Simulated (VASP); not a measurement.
Crystal: TiAu.

```
CELL_PARAMETERS angstrom
2.98648 0.00000 0.00000
-1.49324 2.58636 0.00000
0.00000 0.00000 4.55402
ATOMIC_POSITIONS crystal
Au 0.33333 0.66667 0.50000
Ti 0.00000 0.00000 0.00000
```

Measurements of this composition are mostly on another form, of space group No. 51.

* Program: VASP 6.6.1
* Task: relaxation of cell and atoms
* Functional: SCAN
* Dispersion: rVV10
* Potentials or basis: VASP PAW PBE potentials, release 64 (Au, Ti_sv)
* Cutoff: 600 eV
* k mesh: 10 × 10 × 6
* Occupations: fermi-dirac, width 0.05 eV
* Spin: no spin polarisation

At the start: pressure -7.1 GPa; volume 17.59 Å³/atom.

Question: How do energy, volume and symmetry change on relaxing?

Answer: Over 14 steps the energy falls by 52.8 meV/atom and the volume is 17.50 Å³/atom (-0.5 %); space group P-6m2 (No. 187, to 0.05 Å).

The path:
```
step  energy change (eV)  largest force (eV/Å)  pressure (GPa)  volume (Å³)
   1              0.0000                0.0000           -7.09        35.18
   2              0.0143                0.0000           12.79        31.35
   3             -0.0550                0.0000            1.26        33.24
   4             -0.0548                0.0000            0.69        33.35
   5             -0.0653                0.0000            0.77        33.49
   6             -0.0860                0.0000            1.31        33.85
   7             -0.0895                0.0000            1.77        33.99
   8             -0.0997                0.0000            2.52        34.23
   9             -0.0620                0.0000            5.21        34.51
  10             -0.1002                0.0000            3.06        34.32
  11             -0.1046                0.0000            0.91        34.90
  12             -0.1046                0.0000            0.60        34.99
  13             -0.1051                0.0000            0.43        35.00
  14             -0.1056                0.0000           -0.01        35.00
```

Final structure:
```
Au Ti
1.0
     3.18082    0.00000    0.00000
    -1.59041    2.75467    0.00000
     0.00000    0.00000    3.99493
Au Ti
1 1
Direct
  0.33333 0.66667 0.50000
  0.00000 0.00000 0.00000
```

Caveat: the PAW data sets were made with another functional, which shifts forces and pressure a little; pairwise dispersion overbinds metals, which lowers pressure and volume.

Time and hardware: the VASP run behind this (2 atoms in its input) took 32 min of wall time on one MPI rank of Intel Xeon Platinum 8375C (Ice Lake). Launch command: `mpirun -np 1 vasp_std > vasp.out`. The host was shared with other jobs, which can slow a run.
